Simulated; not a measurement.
The system is KNiF3.

```
CELL_PARAMETERS angstrom
4.00000 0.00000 0.00000
0.00000 4.00000 0.00000
0.00000 0.00000 4.00000
ATOMIC_POSITIONS crystal
Ni 0.50000 0.50000 0.50000
K 0.00000 0.00000 0.00000
F 0.50000 0.00000 0.50000
F 0.00000 0.50000 0.50000
F 0.50000 0.50000 0.00000
```

Base run:

| Quantity | Value |
| --- | --- |
| Program | unnamed code |
| Functional | PBE |
| Potentials or basis | built-in PAW |
| Cutoff | 420 eV (not typed: the program's choice for these potentials) |
| k mesh | 7 × 7 × 7 |
| Occupations | fermi-dirac, width 0.05 eV |
| Spin | collinear spin, ferromagnetic start |
| Starting moments | [1.0, 0.0, 0.0, 0.0, 0.0] μB |

Its results: band gap on the k mesh 0.81 eV, indirect (least direct gap 1.12 eV); pressure 5.1 GPa; net moment 2.00 μB per cell; site moments Ni +1.68; K -0.00; F +0.08 μB.

Task: The run is repeated on the same cell with these changes: functional from PBE to PBEsol. What comes out?

Result: Band gap on the k mesh 0.55 eV, indirect (least direct gap 0.84 eV); pressure 0.1 GPa; net moment 2.00 μB per cell; site moments Ni +1.67; K -0.00; F +0.09 μB.

PBEsol binds more tightly than PBE, so the same cell stands under less pressure.

Caveats: the k mesh misses the band edges, so the gap on the mesh is wider than the one along the path; a cell with one magnetic atom can't hold antiferromagnetic order, which such compounds often take; the PAW data sets come from PBE, with cores solved anew for the run's functional, which leaves a small shift of forces and pressure (some runs).

Wall times with 5 atoms in the input: PBE band structure, 12 s; PBEsol band structure, 21 s. They ran on 2 threads of Intel Xeon at 2.7 GHz. Launch command: `dft run input.yaml --threads 2 --pin off --max-ram 5632MiB --backend cpu --events-out ev --progress --plain --runs-dir out`. Each time covers all that its run computed. The hosts were shared, and the program was a development build.
